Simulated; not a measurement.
HfO2:

```
Hf O
1.0
     0.00000    2.55750    2.55750
     2.55750    0.00000    2.55750
     2.55750    2.55750    0.00000
Hf O
1 2
Direct
  0.98658 0.00652 0.00834
  0.74650 0.73995 0.75157
  0.25478 0.25037 0.25477
```

The cell isn't the ideal one: atoms moved at random, drawn with an rms of 0.05 Å.

```yaml
Program: an electronic-structure code
Task: relaxation of the atoms
Functional: r2SCAN
Dispersion: D3(BJ)+ATM
Potentials_or_basis: all-electron LAPW, non-relativistic
Basis_error_allowed: 0.001 eV/atom
k_mesh: 5 × 5 × 5
Occupations: fermi-dirac, width 0.1 eV
Spin: no spin polarisation
Hubbard_terms: Hf d U = 1 eV
```

At the start: volume 11.15 Å³/atom.

Task: Where does the relaxation end?

Result: Over 4 steps the energy falls by 9.5 meV/atom; space group Fm-3m (No. 225, to 0.05 Å).

The path:
```tsv
step	energy change (eV)	largest force (eV/Å)
1	0.0000	0.6716
2	-0.0230	0.2197
3	-0.0285	0.0019
4	-0.0285	0.0020
```

Final structure:
```
CELL_PARAMETERS angstrom
0.00000 2.55750 2.55750
2.55750 0.00000 2.55750
2.55750 2.55750 0.00000
ATOMIC_POSITIONS crystal
Hf 0.99587 0.99901 0.00491
O 0.74599 0.74892 0.75488
O 0.24599 0.24892 0.25489
```

Caveat: the k mesh is coarse (spacing up to 0.43 Å⁻¹), so the values aren't converged; U is the effective U less J, on atomic orbitals that reach past the spheres; relativity is left out, which matters for the heavier elements.

Run time: the run behind this (3 atoms in its input) took 4.1 min on 2 threads of Arm Neoverse N1, with a peak memory of 0.61 GiB. Launch command: `dft run input.yaml --threads 2 --pin off --max-ram 6144MiB --backend cpu --events-out ev --progress --plain --runs-dir out`. The host was shared, and the program was a development build.
